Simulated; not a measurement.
Crystal: ZnF2.

```
CELL_PARAMETERS angstrom
4.70480 0.00000 0.00000
0.00000 4.70480 0.00000
0.00000 0.00000 3.13380
ATOMIC_POSITIONS crystal
Zn 0.50000 0.50000 0.50000
Zn 0.00000 0.00000 0.00000
F 0.80240 0.19760 0.50000
F 0.69760 0.69760 0.00000
F 0.19760 0.80240 0.50000
F 0.30240 0.30240 0.00000
```

| Quantity | Value |
| --- | --- |
| Program | unnamed code |
| Task | relaxation of cell and atoms |
| Functional | PBE |
| Potentials or basis | built-in PAW earlier set |
| Cutoff | 1050 eV (not typed: the program's choice for these potentials) |
| k mesh | 6 × 6 × 9 |
| Occupations | fermi-dirac, width 0.05 eV |
| Spin | no spin polarisation |

At the start: volume 11.56 Å³/atom.

Task: How do energy, volume and symmetry change on relaxing?

Result: It ends after 7 steps and the volume is 12.19 Å³/atom (+5.4 %); space group P4_2/mnm (No. 136, to 0.05 Å).

Step by step:
| step | energy change (eV) | largest force (eV/Å) | volume (Å³) |
| --- | --- | --- | --- |
| 1 | 0.0000 | 0.0205 | 69.37 |
| 2 | -0.0450 | 0.0374 | 71.03 |
| 3 | -0.0630 | 0.0388 | 72.84 |
| 4 | -0.0637 | 0.0127 | 72.95 |
| 5 | -0.0640 | 0.0019 | 73.11 |
| 6 | -0.0641 | 0.0001 | 73.13 |
| 7 | -0.0647 | 0.0001 | 73.13 |

Final structure:
```
Zn F
1.0
     4.80010    0.00000    0.00000
     0.00000    4.80010    0.00000
     0.00000    0.00000    3.17375
Zn F
2 4
Direct
  0.50000 0.50000 0.50000
  0.00000 0.00000 0.00000
  0.80441 0.19559 0.50000
  0.69559 0.69559 0.00000
  0.19559 0.80441 0.50000
  0.30441 0.30441 0.00000
```

Caveat: the plane-wave basis is chosen anew once the cell has moved, so the energies of steps on either side of that aren't comparable.

Run time: the PBE cell relaxation behind this (6 atoms in its input) took 1.7 min of wall time on 2 threads of Arm Neoverse V2, with a peak memory of 0.75 GiB. Launch command: `dft run input.yaml --threads 2 --pin off --max-ram 5632MiB --backend cpu --events-out ev --progress --plain --runs-dir out`. The host was shared, so the time is rough. The program was a development build.
